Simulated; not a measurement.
The system is TlBr.

```
CELL_PARAMETERS angstrom
3.98000 0.00000 0.00000
0.00000 3.98000 0.00000
0.00000 0.00000 3.98000
ATOMIC_POSITIONS crystal
Tl 0.00000 0.00000 0.00000
Br 0.50000 0.50000 0.50000
```

```yaml
Program: an electronic-structure code
Task: relaxation of cell and atoms
Functional: PBE0
Potentials_or_basis: built-in PAW
Cutoff: "420 eV (not typed: the program's choice for these potentials)"
k_mesh: 4 × 4 × 4
Occupations: fermi-dirac, width 0.05 eV
Spin: no spin polarisation
```

At the start: volume 31.52 Å³/atom.

How do energy, volume and symmetry change on relaxing?

It ends after 4 steps and the volume is 32.77 Å³/atom (+4.0 %); space group Pm-3m (No. 221, to 0.05 Å).

Step by step:
```
step  energy change (eV)  largest force (eV/Å)  volume (Å³)
   1              0.0000                0.0000        63.04
   2             -0.0055                0.0000        64.51
   3             -0.0065                0.0000        65.55
   4             -0.0073                0.0000        65.55
```

Final structure:
```
CELL_PARAMETERS angstrom
4.03194 0.00000 0.00000
0.00000 4.03194 0.00000
0.00000 0.00000 4.03194
ATOMIC_POSITIONS crystal
Tl 0.00000 0.00000 0.00000
Br 0.50000 0.50000 0.50000
```

Caveat: the plane-wave basis is chosen anew once the cell has moved, so the energies of steps on either side of that aren't comparable; the PAW data sets come from PBE, with cores solved anew for the run's functional, which leaves a small shift of forces and pressure.

Run time: the PBE0 cell relaxation behind this (2 atoms in its input) took 2.4 min of wall time on 2 threads of Intel Xeon at 2.5 GHz (Skylake/Cascade Lake), with a peak memory of 0.92 GiB. The command was `dft run input.yaml --threads 2 --pin off --max-ram 5632MiB --backend cpu --events-out ev --progress --plain --runs-dir out`. The host was shared with other jobs. The program was a development build.
